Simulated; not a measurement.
FeSi2

Method: PBE, scalar-relativistic; collinear spin; PAW, 420 eV, 12×12×8 k-mesh, Gaussian smearing of 0.05 eV. The datasets are the program's generated set soft_2.

```
Fe Si
1.0
     2.70310    0.00000    0.00000
     0.00000    2.70310    0.00000
     0.00000    0.00000    5.13952
Fe Si
1 2
Direct
  0.00000 0.00000 0.00000
  0.50000 0.50000 0.27230
  0.50000 0.50000 0.72770
```

The chain of runs began from a cell as deposited in COD, expanded in volume.

Magnetic state: weakly polarised, site spin moments Fe 0.07 μB.

Cell and atoms are those of this level's equilibrium.

The cell has space group P4/mmm (read at 0.01 Å). In it the stress is 0.00, 0.00, -0.01, 0.00, 0.00, 0.00 GPa and the largest force component 0.000 eV/Å. Each change below starts from this cell, without further relaxation. Stress is in GPa, positive in compression, in the order xx, yy, zz, yz, xz, xy; energies are counted from the cell above and are free energies with the smearing's entropy, which match forces and stress in a metal.

What happens when atom 3 (Si) is moved by 0.02 Å along x?

The energy changes by 0.9 meV per cell, and the force on it along the shift is -0.090 eV/Å (−F/u = 4.51 eV/Å²). Stress: 0.01, 0.02, 0.01, 0.00, 0.40, 0.00.
```
atom  Fx (eV/Å)     Fy      Fz
 Fe1      0.079  0.000   0.003
 Si2      0.011  0.000   0.000
 Si3     -0.090  0.000  -0.004
```

What happens when atom 3 (Si) is moved by 0.12 Å along z?

The energy changes by 130.6 meV per cell, and the force on it along the shift is -2.158 eV/Å (−F/u = 17.98 eV/Å²). Stress: 4.47, 4.47, 1.70, 0.00, 0.00, 0.00. Spin moments: Fe 0.16 μB.
```
atom  Fx (eV/Å)     Fy      Fz
 Fe1      0.000  0.000   0.857
 Si2      0.000  0.000   1.301
 Si3      0.000  0.000  -2.158
```
In a harmonic crystal the energy would rise by −½F·u = ½ × 17.98 × 0.12² eV = 129.5 meV, which matches.

What stress follows from an engineering strain of 1 % in xy, atoms carried along?

0.02, 0.02, 0.02, 0.00, 0.00, -1.19 GPa; the energy changes by 1.4 meV per cell.
The change of the stress over the strain gives a clamped-atom stiffness of about 119 GPa for this component.
In a harmonic crystal the energy would rise by V(½Cε² − σ₀ε), with σ₀ the stress of the unstrained cell, = 1.4 meV, which matches.

What stress follows from an engineering strain of -1 % in xy, atoms carried along?

0.02, 0.02, 0.02, 0.00, 0.00, 1.19 GPa; the energy changes by 1.4 meV per cell.
The change of the stress over the strain gives a clamped-atom stiffness of about 119 GPa for this component.
In a harmonic crystal the energy would rise by V(½Cε² − σ₀ε), with σ₀ the stress of the unstrained cell, = 1.4 meV, which matches.

All atoms and the cell are disturbed at random:
```
CELL_PARAMETERS angstrom
2.73703 0.00406 -0.00524
0.00406 2.72489 0.03071
-0.00997 0.05840 5.11128
ATOMIC_POSITIONS crystal
Fe 0.02160 0.04859 0.98751
Si 0.50532 0.50982 0.27912
Si 0.47308 0.44159 0.73336
```
Give the energy change, the stress and the forces.

420.7 meV per cell; stress 1.61, 0.50, 7.74, -10.07, -3.90, 3.82 GPa.
```
atom  Fx (eV/Å)      Fy      Fz
 Fe1     -1.051  -1.990   2.287
 Si2      0.063   0.123  -0.730
 Si3      0.988   1.866  -1.557
```

All atoms and the cell are disturbed at random:
```
CELL_PARAMETERS angstrom
2.74386 0.01159 -0.01842
0.01159 2.70160 0.04610
-0.03502 0.08765 5.11678
ATOMIC_POSITIONS crystal
Fe 0.01811 0.98256 0.04829
Si 0.47439 0.49870 0.23320
Si 0.50751 0.51874 0.71851
```
Give the energy change, the stress and the forces.

1335.0 meV per cell; stress 14.84, 18.31, 12.21, -7.99, 9.51, -3.88 GPa.
```
atom  Fx (eV/Å)      Fy      Fz
 Fe1     -2.157   1.406  -5.469
 Si2      2.203  -1.341   5.494
 Si3     -0.047  -0.066  -0.025
```

The run wasn't fully tested for a lower electronic state. So small a moment in a metal hangs on mesh and smearing, and semilocal functionals can overstate it, so the real crystal may have none. Site moments are of spin, integrated over atomic spheres.

The silicon sublattice is about four times stiffer along z than along x (17.98 against 4.51 eV/Å²), and the reaction forces show why. Under the z shift, the larger share of the restoring force comes from the other silicon, 1.301 eV/Å against 0.857 on iron; under the x shift nearly all of it falls on iron. This is the signature of a directional Si–Si σ bond along the tetragonal axis, stiff to stretching and soft to sideways motion, alongside Fe–Si bonds, probably of Fe 3d–Si 3p character, that resist both.

The same picture explains the second random structure. There Fe1 and Si2 are pressed together and repel strongly, while the small force on Si3 reflects opposing pulls from its stretched contacts to silicon and iron, not a relaxed environment.

The positive curvatures concern displacements repeated identically in every cell, so they don't establish stability against longer-period distortions or relative to the semiconducting orthorhombic β phase.

Timing: 7 timed runs behind this (inputs of 3 atoms) took 9 s to 1.8 min of wall time each (median 17 s), on 4 threads of Arm Neoverse V1. Launch command: `dft run input.yaml --threads 4 --pin off --max-ram 7168MiB --backend cpu --events-out ev --progress --plain --runs-dir out`. The hosts were shared, and the program was a development build.
